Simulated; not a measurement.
NaNO₂ (started from an entry of an open crystallographic database), relaxed with r2SCAN, was run under altered settings. All numbers are computed, without spin polarisation but where a row says otherwise.

```
Na N O
1.0
    -1.74316    2.69464    2.75680
     1.74316   -2.69464    2.75680
     1.74316    2.69464   -2.75680
Na N O
1 1 2
Direct
  0.57630 0.57630 0.00000
  0.11231 0.11231 0.00000
  0.18463 0.98870 0.19593
  0.79277 0.98870 0.80407
```

The base run's other keys:
```yaml
kpoints:
  mp_grid: { grid: [4, 4, 4] }
hamiltonian:
  xc: hse06
scf:
  occupations: { method: fixed }
  n_extra_bands: 5
```

It takes 15 iterations with 989 plane waves at 420 eV and 18 k points, and leaves a mean stress of -1.17 GPa. The gap over this mesh is 4.423 eV.

Outcomes, with energy and stress as changes against the base:

| setting | outcome | ΔF (meV/atom) | Δ mean stress (GPa) | gap on the mesh (eV) | iterations |
| --- | --- | --- | --- | --- | --- |
| PBE hybrid, exx coeff 0.75, omega 0.3 1/Å | converged | – | -8.2 | 7.594 | 25 |
| PBE hybrid, exx coeff 0.5, omega 0.3 1/Å | converged | – | -4.2 | 5.830 | 20 |
| scf.n_bands: 12 | refused | – | – | – | – |
| scf.convergence.dr2_threshold: 0.0001 | converged, warned | 0.0 | 0.0 | 4.423 | 17 |

A dash marks a value that wasn't obtained or can't be compared. Stress is positive in compression.

- PBE hybrid, exx coeff 0.75, omega 0.3 1/Å. That is 75 % exact exchange, screened with ω = 0.3 1/Å, against HSE06's 25 % screened at 0.208 1/Å. The mean stress moves by -8.2 GPa and the gap on the mesh by +3.171 eV (to 7.594). Totals of different functionals aren't comparable.
- PBE hybrid, exx coeff 0.5, omega 0.3 1/Å. That is 50 % exact exchange, screened with ω = 0.3 1/Å, against HSE06's 25 % screened at 0.208 1/Å. The mean stress moves by -4.2 GPa and the gap on the mesh by +1.408 eV (to 5.830). Totals of different functionals aren't comparable.
- scf.n_bands: 12. The program doesn't start. Error: YAML parse error: line 18 column 3: unknown field `n_bands`, expected one of max_iter, algorithm, n_extra_bands, self_checks, convergence, lower_state_search, omitted_lower_state_checks, lower_solution_reach, mixing, occupations, eigensolver, initial_density, exx
- scf.convergence.dr2_threshold: 0.0001. It converges in 17 iterations against the base's 15. Even so loose a threshold leaves the results unchanged here, which can't be counted on. Warned: force scf threshold loose.

Within 1 meV an atom, 0.1 GPa and 0.005 eV of the base stay: scf.convergence.dr2_threshold: 0.0001.

The meshes of the hybrids are coarse, so their gaps aren't converged to the digits shown.

Time and hardware: 4 of the runs behind this (inputs of 4 atoms) needed 11 to 15 s of wall time each, on 4 threads (processor not recorded). Among them: HSE06 single point, 11 s. Launch command: `dft run input.yaml --threads 4 --pin off --max-ram 3686MiB --backend cpu --events-out ev --progress --plain --runs-dir out`. The program was a development build.
